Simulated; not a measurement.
**Gradients around a point defect in CdS with Na replacing Cd**

Defect: Na replacing Cd, cell charge -1, 54 atoms; a supercell of CdS (zinc blende type, F-43m) built from an entry of the Crystallography Open Database (COD), with all atoms left at the host's positions.

Space group F-43m (No. 216); a = 17.4990 Å.

```csv
site,Wyckoff,site symmetry,x,y,z
Na,4a,-43m,0.0000,0.0000,0.0000
Cd2,48h,..m,0.1667,0.0000,0.1667
Cd5,16e,.3m,0.3333,0.8333,0.1667
Cd9,16e,.3m,0.6667,0.6667,0.3333
Cd15,24f,2.mm,0.5000,0.6667,0.5000
S28,16e,.3m,0.0833,0.9167,0.0833
S29,24g,2.mm,0.2500,0.9167,0.2500
S33,48h,..m,0.5833,0.7500,0.4167
S41,16e,.3m,0.4167,0.5833,0.4167
S54,4c,-43m,0.7500,0.2500,0.7500
```

One atom of each set is listed; the run and its k-mesh use a cell of 54 atoms with edges of 12.37, 12.37, 12.37 Å.

Level of theory: DFT, PBE, plane waves and PAW, scalar-relativistic, 420 eV cutoff, Γ-centred 2×2×2 k-points, Fermi–Dirac smearing 0.01 eV, cell charge -1.

V_zz is the principal component of the electric field gradient with the largest magnitude, η = (V_xx − V_yy)/V_zz and C_Q = eQV_zz/h.

Moments used: Q(23Na) = 104.0 mb; Q(33S) = -69.40 mb. A dash for C_Q marks nuclei without such a moment.

**Question.** List the sites by distance from the defect with their parameters.

**Answer.** The run is not spin-polarised.

```tsv
site	atoms alike	distance (Å)	to the next image (Å)	V_zz (10²¹ V/m²)	η	C_Q (MHz)
Na	1	0.00	12.37	0.00	–	0
S28	4	2.53	10.41	-8.29	0.00	13.9
Cd2	12	4.12	8.25	-1.77	0.43	–
S33	12	4.84	8.63	0.52	0.14	-0.870
Cd15	6	5.83	9.22	-0.26	0.76	–
S29	6	6.36	6.36	-1.04	0.25	1.75
Cd5	4	7.14	7.14	0.43	0.00	–
S54	1	7.58	7.58	0.00	–	0
```

The nearest sites are listed, then the nearest (where missing) and the farthest of each element: 8 of 10 sites, with |V_zz| up to 0.33 on the others.

In the pure host every site is cubic and has no gradient, so all of these come from the defect and its images.

The impurity has 4 S at 2.53 Å.

The defect repeats with the cell of 54 atoms, so it feels its images. S29, Cd5 and S54 lie about as near to a second image as to the first, so V_zz and η there (zeros too) aren't those beside a lone defect. A uniform background compensates the cell's charge. Without spin–orbit coupling (the program notes it for Cd) the gradients can shift by some per cent, and by up to a factor of two as the program warns. The neighbours have not yet relaxed around the defect (largest force 0.60 eV/Å), and relaxing can change the values around it severalfold.

Cost: a run of the calculation behind this (54 atoms in its input) needed 56 s of wall time on 4 threads of Arm Neoverse V2, with a peak memory of 6.4 GiB. Launch command: `dft run input.yaml --threads 4 --pin off --max-ram 8192MiB --backend cpu --events-out ev --progress --plain --runs-dir out`. The machine was shared, so the time is rough. The program was a development build.
